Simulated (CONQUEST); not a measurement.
Zr2Ir:

```
Ir Zr
1.0
     5.79367    0.00000    0.00000
     0.00000    6.50178    0.00000
     0.00000    0.00000    6.50178
Ir Zr
4 8
Cartesian
  1.4484 0.0000 0.0000
  4.3453 3.2509 3.2509
  1.4484 3.2509 3.2509
  4.3453 0.0000 0.0000
  0.0000 2.1197 1.1311
  2.8968 5.3706 4.3820
  0.0000 4.3820 5.3706
  2.8968 1.1311 2.1197
  0.0000 5.3706 2.1197
  2.8968 2.1197 5.3706
  0.0000 1.1311 4.3820
  2.8968 4.3820 1.1311
```

The cell is a database's computed one.

| Property | Result |
| --- | --- |
| Program | CONQUEST 1.3 |
| Task | single point |
| Functional | PBE |
| Potentials or basis | PseudoDojo NC PBE, DZP, grid cutoff 120 Ha |
| k mesh | 5 × 4 × 4 |
| Occupations | fermi-dirac, width 0.05 eV |
| Spin | no spin polarisation |

On this cell: pressure 2.7 GPa; largest force 0.287 eV/Å; band gap on the k mesh none (metal or under the smearing width).

The same run follows on a disturbed copy (atoms moved at random, drawn with an rms of 0.05 Å):

```
CELL_PARAMETERS angstrom
5.79367 0.00000 0.00000
0.00000 6.50178 0.00000
0.00000 0.00000 6.50178
ATOMIC_POSITIONS crystal
Ir 0.24736 0.00281 0.00174
Ir 0.74736 0.50281 0.50174
Ir 0.24740 0.49271 0.50212
Ir 0.74740 0.99271 0.00212
Zr 0.00378 0.32525 0.17960
Zr 0.50377 0.82525 0.67960
Zr 0.49751 0.17628 0.32261
Zr 0.99752 0.67628 0.82261
Zr 0.00389 0.82160 0.32615
Zr 0.50389 0.32160 0.82615
Zr 0.49680 0.67619 0.17415
Zr 0.99680 0.17619 0.67415
```

**Question.** What changes?

**Answer.** The energy (extrapolated to zero smearing) moves by +9.6 meV/atom; pressure 3.4 GPa; largest force 0.669 eV/Å; band gap on the k mesh none (metal or under the smearing width).

Forces in eV/Å, atoms in the order of the input:
```
Ir  -0.083 -0.152 -0.095
Ir  -0.083 -0.152 -0.095
Ir   0.251  0.370  0.075
Ir   0.251  0.370  0.075
Zr  -0.371  0.140 -0.539
Zr  -0.371  0.140 -0.539
Zr   0.285 -0.288  0.397
Zr   0.285 -0.288  0.397
Zr  -0.239  0.383  0.230
Zr  -0.239  0.383  0.230
Zr   0.152 -0.457 -0.067
Zr   0.152 -0.457 -0.067
```

Stress tensor (GPa, compression positive):
```
 2.68 -0.35 -0.13
-0.35  3.82  0.14
-0.13  0.14  3.76
```

Caveats: the box holds several primitive cells, so bands are folded and the points are those of the box's own zone; the basis of atomic orbitals isn't converged, which shifts pressures, moduli and gaps.

Timing: of two timed runs behind this (PBE single point), the shorter took 5.3 min of wall time and the longer 6.8 min, on one thread of AMD EPYC 7R13 (Zen 3). Launch command: `OMP_NUM_THREADS=1 Conquest`. The hosts were shared with other jobs.
